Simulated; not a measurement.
## ScAg: the change of energy less free atoms and pressure with volume per atom

All results are calculated. Periodic Kohn-Sham DFT of a crystal at fixed atoms; pressure and stress are positive in compression; the energy is the free energy less that of spherical unpolarised free atoms; site moments are those in the method's own spheres, positive along +z.

Cell of the first row (space group Pm-3m, No. 221):
```
CELL_PARAMETERS angstrom
3.34290 0.00000 0.00000
0.00000 3.34290 0.00000
0.00000 0.00000 3.34290
ATOMIC_POSITIONS crystal
Sc 0.50000 0.50000 0.50000
Ag 0.00000 0.00000 0.00000
```

Settings of every row: method all-electron LAPW; functional PBE; relativity scalar; k mesh 10x10x10; filling fermi-dirac; smearing width 0.05 eV; basis error target 0.5 meV/atom; nucleus gaussian.

Atom start moment: 0 on all atoms.

| row | volume per atom (Å³) | energy less free atoms (eV/atom) | pressure (GPa) |
| --- | --- | --- | --- |
| 1 | 18.679 | -3.8895 | 8.331 |
| 2 | 19.265 | -3.9137 | 4.947 |
| 3 | 19.861 | ? | ? |
| 4 | 20.457 | -3.9292 | -0.473 |
| 5 | 21.052 | -3.9234 | -2.587 |

Question: what energy less free atoms and pressure should row 3 give?

Worked fit of energy less free atoms. Take u = (V_r/V)^(2/3) − 1 with V_r = 19.861 Å³ an atom, which is twice the finite (Eulerian) strain; such expansions in the strain, on which the Birch-Murnaghan equation of state is built, carry the rest volume and the bulk modulus. The shown rows have u = 0.04175, 0.02052, -0.01952, -0.03808. Least squares give energy less free atoms = −3.92651 + 0.3791 × u + 12.13 × u² eV/atom; a straight line predicts inner rows, each left out in turn, worse (root mean square 0.011 against 0.00021 eV/atom). The rows lie off it by 0.0000, -0.0001, 0.0001, 0.0000. Its lowest point lies at u = -0.0156, or V = 20.34 Å³ an atom, and the curvature there gives the bulk modulus at fixed shape and fractions, B = (4/9)(1 + u)² E″(u)/V = 82.3 GPa. The withheld row has u = 0, so the fit gives −3.92651 + 0.3791 × (0) + 12.13 × (0)² = -3.9265 eV/atom.

The calculation gave -3.9265 eV/atom. The fit meets it to the printed digit.

Worked fit of pressure. Take u = (V_r/V)^(2/3) − 1 with V_r = 19.861 Å³ an atom, which is twice the finite (Eulerian) strain; such expansions in the strain, on which the Birch-Murnaghan equation of state is built, carry the rest volume and the bulk modulus. The shown rows have u = 0.04175, 0.02052, -0.01952, -0.03808. Least squares give pressure = 2.0165 + 135.292 × u + 380.53 × u² GPa; a straight line predicts inner rows, each left out in turn, worse (root mean square 0.35 against 0.016 GPa). The rows lie off it by 0.003, -0.006, 0.006, -0.003 (root mean square 0.0047 GPa). The pressure vanishes at u = -0.0156, or V = 20.33 Å³ an atom, and there the bulk modulus at fixed shape and fractions is B = −V dP/dV = (2/3)(1 + u) dP/du = 81 GPa. The withheld row has u = 0, so the fit gives 2.0165 + 135.292 × (0) + 380.53 × (0)² = 2.017 GPa.

The calculation gave 2.016 GPa. The fit lies 0.001 GPa (0.0092 % of the column's range) above it, one unit of the last digit.

Time and hardware: 5 timed runs behind this (inputs of 2 atoms) needed 22 to 29 s of wall time each (median 24 s), on one thread (processor not recorded). The program was a development build.
